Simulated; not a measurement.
NaLi3H8N4: ²³Na NMR of the central transition

Cell: a computed structure from the Materials Project (it need not be an observed phase), atoms as given.

Space group I-4 (No. 82); a = 5.1168, c = 11.6941 Å.

```
site  Wyckoff  site symmetry       x       y       z
  Na       2d           -4..  0.5000  0.0000  0.2500
 Li2       2a           -4..  0.0000  0.0000  0.0000
 Li3       4f            2..  0.5000  0.0000  0.0102
  H5       8g              1  0.1678  0.9129  0.6081
  H9       8g              1  0.8920  0.2425  0.1679
   N       8g              1  0.2642  0.7376  0.6000
```

One atom of each set is listed; the run and its k-mesh use a cell of 16 atoms with edges of 6.88, 6.88, 6.88 Å.

All values are calculated (DFT, r2SCAN, plane waves and PAW, scalar-relativistic, 500 eV cutoff, Γ-centred 8×8×8 k-points, Fermi–Dirac smearing 0.02 eV), not measured.

²³Na has I = 3/2 and Q = 104.0 mb (Pyykkö 2018); at 18.8 T its Larmor frequency is ν₀ = 211.9 MHz. Only the quadrupole interaction is simulated: positions count from each site's isotropic chemical shift, and J coupling is left out, as are shift anisotropy and dipolar coupling, which fast spinning averages.

Problem. Give C_Q, η, the quadrupolar product P_Q = |C_Q|(1 + η²/3)^½, the second-order isotropic shift and the breadth of the pattern (fast magic-angle spinning) for each Na site.

Solution. 

```csv
site,first shell,C_Q (MHz),η,P_Q (MHz),δ_QIS (ppm),breadth (kHz)
Na,4 N at 2.53 Å,-3.76,0.00,3.76,-7.87,3.57
```

δ_QIS = −(ν_Q²/30ν₀²)[I(I+1) − 3/4](1 + η²/3) × 10⁶ ppm with ν_Q = 3|C_Q|/[2I(2I−1)]; it falls as 1/B₀² in ppm, and the breadth as 1/B₀ in kHz.

An axis of threefold or higher order runs through Na, so V_zz lies along it and η is zero.

The largest force is 0.3 eV/Å, so the atoms aren't at the calculated equilibrium and relaxing them would move these values.

The run took 41 s of wall time (41 s of CPU time) and 1.2 GiB at its peak, on 1 thread of AMD EPYC 9R45 96-Core Processor (Zen 5) (x86_64; 48 cores open to the job, memory cap 2.5 GiB, no GPU), a shared host with a load of 0.7 a core.
